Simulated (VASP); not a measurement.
A run of VASP 6.6.1 is set up as follows.

File INCAR:

```
SYSTEM = CsFeF3
ALGO = Normal ; EDIFF = 1E-7
ENCUT = 520 ; GGA = PE
ISIF = 2 ; ISMEAR = -1
ISPIN = 2 ; LASPH = .TRUE.
LCHARG = .TRUE. ; LELF = .TRUE.
LMAXMIX = 4 ; LORBIT = 11
LREAL = .FALSE. ; LVHAR = .TRUE.
LWAVE = .FALSE. ; MAGMOM = 0 3 0 0 0
NBANDS = 31 ; NELM = 150
PREC = Accurate ; SIGMA = 0.05
```

File KPOINTS:

```
k-points
0
G
  6 6 6
  0 0 0
```

POSCAR

```
CsFeF3
1.0
    4.3117700000      0.0000000000      0.0000000000
    0.0000000000      4.3117700000      0.0000000000
    0.0000000000      0.0000000000      4.3117700000
Cs Fe F
1 1 3
Direct
   -0.0033260000     -0.0018060000     -0.0027100000
    0.5008310000      0.5057920000      0.4981480000
    0.4988860000      0.0050530000      0.5008670000
    0.5049900000      0.4937930000      0.0037630000
   -0.0004770000      0.5022810000      0.5095500000
```

Potentials or basis: VASP PAW PBE potentials, release 64 (Cs_sv, Fe, F).

Command:

```bash
$ cat potpaw_PBE.64/Cs_sv/POTCAR potpaw_PBE.64/Fe/POTCAR potpaw_PBE.64/F/POTCAR > POTCAR
$ mpirun -np 1 vasp_std > vasp.out
```

**Question.** Predict the band gap on the k mesh.

**Answer.** None (metal or under the smearing width).

**Question.** Predict the site moments.

**Answer.** Cs -0.00; Fe +3.68; F +0.08 μB.

**Question.** Estimate the largest force.

**Answer.** 0.137 eV/Å.

**Question.** What does it give for the pressure?

**Answer.** -0.1 GPa.

Forces on the atoms (eV/Å):
```
Cs   0.067  0.036  0.078
Fe  -0.018 -0.098  0.086
F   -0.004 -0.064 -0.018
F   -0.074  0.113 -0.025
F    0.029  0.014 -0.120
```

Caveat: a cell with one magnetic atom can't hold antiferromagnetic order, which such compounds often take; semilocal functionals often make such compounds metallic where correlation or magnetic order opens a gap, which also shifts bond lengths. The run has no spin-orbit coupling, so splittings on Cs are missing.

Time and hardware: the PBE single point behind this (5 atoms in its input) took 14 min of wall time on one MPI rank of Intel Xeon Platinum 8259CL (Skylake/Cascade Lake). The host was shared with other jobs.
